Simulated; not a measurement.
# SnAs: under pressure

An exercise on one series of results from a longer session: the logs are not shown, and one member is left open.

The COD entry's cell or inner coordinates are ideal or old and differ from later refinements, so a difference from it is no clean test against experiment.

Program: an electronic-structure code. Level of theory: DFT PBE, scalar-relativistic, plane waves, PAW. These are calculated values, not measurements.

1 further run of the same task is left out (set aside as unsound or not needed).

**Starting point**

Symmetry: Fm-3m, No. 225, cubic system. The conventional cell has a = 5.802 Å, b = 5.802 Å, c = 5.802 Å, α = 90.00°, β = 90.00°, γ = 90.00°. Around Sn (site symmetry m-3m) lie 6 As at 2.90 Å. As (site symmetry m-3m) has 6 Sn at 2.90 Å as nearest neighbours.

As a file:

```xyz
2
Lattice="0.0000 2.9012 2.9012 2.9012 0.0000 2.9012 2.9012 2.9012 0.0000" Properties=species:S:1:pos:R:3 pbc="T T T"
Sn    0.0000    0.0000    0.0000
As    2.9012    2.9012    2.9012
```

This cell was relaxed beforehand with the same method: volume 24.42 Å³/atom, gap on the mesh none (metal).

The first run:

The input, input.yaml:

```yaml
crystal:
  lattice:
    - [0.0, 2.9111582298, 2.9111582298]
    - [2.9111582298, 0.0, 2.9111582298]
    - [2.9111582298, 2.9111582298, 0.0]
  atoms:
    - { symbol: Sn, position: [0.0, 0.0, 0.0] }
    - { symbol: As, position: [0.5, 0.5, 0.5] }
basis:
  ecutwfc: 420
kpoints:
  mp_grid: { grid: [12, 12, 12] }
hamiltonian:
  xc: pbe
scf:
  occupations: { method: gaussian, width: 0.1 }
output:
  forces: true
  stress: true
  eigenvalues: true
relax:
  adjacent_minimum: "off"
  f_tol: 0.008
  max_steps: 50
  cell: { stress_tol: 0.08, p_target: -1.0 }
```

Steps of the session up to this table: Relaxing at -1 GPa; Relaxing at 1 GPa; Relaxing at 4 GPa; Relaxing at 12 GPa; Target pressure 25 GPa; Target pressure 50 GPa; Target pressure 90 GPa.

One table of the session follows, with a row left open; its other results are not shown here.

Lengths are those of the vectors of the cell that was run:

```
P (GPa)  V (Å³/atom)  a (Å)  b (Å)  c (Å)  ΔH (eV/atom)
     -1        24.85  4.127  4.127  4.127        -0.154
      0        24.42  4.103  4.103  4.103         0.000
      1        24.07  4.083  4.083  4.083         0.151
      4        23.12  4.029  4.029  4.029         0.593
     12            ?      ?      ?      ?             ?
     25        19.44  3.803  3.803  3.803         3.348
     50        17.26  3.655  3.655  3.655         6.195
     90        15.28  3.509  3.509  3.509        10.236
```

Estimate the missing values for P (GPa) = 12.

Worked estimate for «V (Å³/atom)». A straight line through the neighbours (4, 23.12) and (25, 19.44) gives 23.12 + (19.44 − 23.12) × (12 − 4) / (25 − 4) = 21.72; a parabola fitted to 4 rows on both sides gives 21.57.

The run gave: V (Å³/atom): 21.32; a (Å): 3.921; b (Å): 3.921; c (Å): 3.921; ΔH (eV/atom): 1.699. In «V (Å³/atom)» the line misses by +0.40 and the parabola by +0.25.

ΔH is E + PV over the energy at zero pressure; a, b and c are the vectors of the computed cell. 

Limits of these values: Other structures may take over in this range; these runs cannot find them.

Cost: 8 timed runs behind this (inputs of 2 atoms) needed 10 to 17 s of wall time each (median 13 s), on 1 to 2 threads of Intel Xeon Platinum 8375C (Ice Lake), where recorded. For example: PBE cell relaxation, 14 s on 2 threads. Some hosts were shared, and the program was a development build.
